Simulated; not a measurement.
Input and command of a calculation (plane waves; scalar-relativistic PAW potentials unless the input names others):

```yaml
crystal:
  lattice:
    - [-4.0416209214, 4.0416209214, 0.0]
    - [0.0, 4.0416209214, -4.0416209214]
    - [-4.0416209214, 0.0, -4.0416209214]
  atoms:
    - { symbol: Al, position: [0.0, 0.0, 0.5], spin: 2.0 }
    - { symbol: Al, position: [0.0, 0.5, 0.0] }
    - { symbol: Al, position: [0.0, 0.0, 0.0] }
    - { symbol: Al, position: [0.5, 0.5, 0.5] }
    - { symbol: Al, position: [0.5, 0.0, 0.5] }
    - { symbol: Al, position: [0.5, 0.5, 0.0] }
    - { symbol: Al, position: [0.5, 0.0, 0.0] }
basis:
  ecutwfc: 420
  xc_grid: 2
kpoints:
  mp_grid: { grid: [6, 6, 6], shift: [0.0, 0.0, 0.0] }
hamiltonian:
  xc: pbe
scf:
  occupations: { method: gaussian, width: 0.1 }
  max_iter: 50
output:
  forces: true
  eigenvalues: true
```

```bash
dft run input.yaml --threads 4 --pin off --max-ram 8192MiB --backend cpu --events-out ev --progress --plain --runs-dir out
```

**Question.** What is wrong with this input?

**Answer.** The program refuses it, because of a moment without spin polarisation (crystal.atoms[0].spin: not typed → 2.0). Without that key it is accepted.

Abridged log:
```
Error: inconsistent input (magnetization.spin_polarized): false but per-atom `spin:`, `per_species`, `initial_magnetization`, `magnetic_field`, or `spin_locking` is set
```